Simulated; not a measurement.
A 2-atom cell of TlF started from a crystallographic database, relaxed with r2SCAN+rVV10, was run under altered settings. All numbers are computed, without spin polarisation but where a row says otherwise.

```xyz
2
Lattice="-1.9487 1.9487 2.7571 1.9487 -1.9487 2.7571 1.9487 1.9487 -2.7571" Properties=species:S:1:pos:R:3 pbc="T T T"
Tl    0.0000    0.0000    0.0000
F     0.0000    0.0000    2.7571
```

The base run's other keys:
```yaml
kpoints:
  mp_grid: { grid: [4, 4, 4] }
hamiltonian:
  xc: hse06
scf:
  occupations: { method: fixed }
  n_extra_bands: 4
```

It takes 11 iterations with 869 plane waves at 420 eV and 13 k points, and leaves a mean stress of +3.08 GPa. The gap over this mesh is 2.861 eV. It ran on 4 threads of Arm Neoverse V1, with other jobs on the host.

Outcomes, with energy and stress as changes against the base:
```
                                  setting        outcome  ΔF (meV/atom)  Δ mean stress (GPa)  gap on the mesh (eV)  iterations  wall time
 PBE hybrid, exx coeff 0.5, omega 0.3 1/Å      converged              –                 -0.5                 3.416          17      6.2 s
PBE hybrid, exx coeff 0.15, omega 0.3 1/Å      converged              –                 +0.2                 2.373          10        5 s
                  hamiltonian.xc: lc_wpbe      converged              –                 -0.4                 7.188          13      7.8 s
PBE hybrid, exx coeff 0.35, omega 0.3 1/Å      converged              –                 -0.2                 2.970          12      5.4 s
                          scf.max_iter: 1  not converged              –                    –                     –           1      1.6 s
```
A dash marks a value that wasn't obtained or can't be compared. Stress is positive in compression. The base took 5.2 s.

- PBE hybrid, exx coeff 0.5, omega 0.3 1/Å. That is 50 % exact exchange, screened with ω = 0.3 1/Å, against HSE06's 25 % screened at 0.208 1/Å. The mean stress moves by -0.5 GPa and the gap on the mesh by +0.555 eV (to 3.416). Totals of different functionals aren't comparable.
- PBE hybrid, exx coeff 0.15, omega 0.3 1/Å. That is 15 % exact exchange, screened with ω = 0.3 1/Å, against HSE06's 25 % screened at 0.208 1/Å. The mean stress moves by +0.2 GPa and the gap on the mesh by -0.488 eV (to 2.373). Totals of different functionals aren't comparable.
- hamiltonian.xc: lc_wpbe. The mean stress moves by -0.4 GPa and the gap on the mesh by +4.327 eV (to 7.188). It's another functional on the same cell, so totals aren't comparable.
- PBE hybrid, exx coeff 0.35, omega 0.3 1/Å. That is 35 % exact exchange, screened with ω = 0.3 1/Å, against HSE06's 25 % screened at 0.208 1/Å. The mean stress moves by -0.2 GPa and the gap on the mesh by +0.109 eV (to 2.970). Totals of different functionals aren't comparable.
- scf.max_iter: 1. No converged result was reached. It stopped after 1 iteration; the base needs 11. Nothing that it printed is a property of the solid. Error: did not converge after 1 iteration: dr2 = 8.35e-5 (threshold 1.00e-7), under the density mixer `msr1`, which `scf.mixing.algorithm: auto` chose by the deck's other keys (type `scf.mixing.algorithm: msr1` to keep it); this SCF is the semilocal warm-up of a hybrid solve, ahead of its exchange loop […]

Spin-orbit coupling is left out; in compounds of Pb, Bi, Tl or Hg it can lower a gap by up to about 1 eV, split its edges or invert the bands.

The stress of a hybrid is loosely converged in these runs.

The meshes of the hybrids are coarse, so their gaps aren't converged to the digits shown.
